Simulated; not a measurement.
Bulk crystal (TiAl) after relaxation:

```
Ti Al
1.0
     2.82209    0.00000    0.00000
     0.00000    2.82209    0.00000
     0.00000    0.00000    4.07677
Ti Al
1 1
Direct
  0.00000 0.00000 0.00000
  0.50000 0.50000 0.50000
```

Miller indices refer to the conventional cell of P4/mmm (No. 123), a = 2.822 Å, b = 2.822 Å, c = 4.077 Å, α = 90.00°, β = 90.00°, γ = 90.00°.

The (100) slab of 7 planes, 8.5 Å thick with 15 Å of vacuum as cut; outer planes Ti (top) and Ti (bottom).

Level of theory: DFT PBE, scalar-relativistic, plane waves, PAW. Cutoff 420 eV; k points 12×9×1 on the computed 7-atom cell (Γ-centred); Gaussian smearing, width 0.10 eV; no spin polarisation. The cell repeats along c with a dipole correction in the vacuum.

The slab isn't stoichiometric (Ti4Al3), so its surface energy depends on the chemical potentials; it is given with the excess atoms taken from the element's standard state, a limit at which the compound may itself be unstable, so the figure can be too low.

With the atoms at the bulk's places:

```json
{
 "Surface energy with the excess atoms taken from the elements": "2.29 J/m²",
 "Work function": "3.33 eV"
}
```

**Question.** What changes when all atoms relax within this surface cell and its symmetry?

**Answer.** The energy falls by 0.081 J/m² a face, and the largest move is 0.15 Å.

```yaml
Surface_energy_with_the_excess_atoms_taken_from_the_elements: 2.20 J/m²
Work_function: 3.26 eV
```

| plane (bottom to top) | atoms | spacing to next, bulk (Å) | relaxed (Å) | change (%) |
| --- | --- | --- | --- | --- |
| 1 | Ti | 1.411 | 1.256 | -11.0 |
| 2 | Al | 1.411 | 1.422 | +0.8 |
| 3 | Ti | 1.411 | 1.402 | -0.6 |
| 4 | Al | 1.411 | 1.402 | -0.6 |
| 5 | Ti | 1.411 | 1.422 | +0.8 |
| 6 | Al | 1.411 | 1.256 | -11.0 |
| 7 | Ti |  |  |  |

Time and hardware: 6 of the runs behind this took 1.9 s to 2.8 min of wall time each (median 9.9 s), on 1 to 4 threads of various AMD EPYC, Arm Neoverse and Intel Xeon processors (where recorded). Of these: PBE cell relaxation (2 atoms), 11 s on one thread; PBE single point (2 runs, 2 to 7 atoms), 8.5 to 40 s each on one thread; PBE relaxation (7 atoms), 2.8 min on one thread. The times give a sense of scale, and aren't a controlled comparison. Some hosts were shared, and the program was a development build.
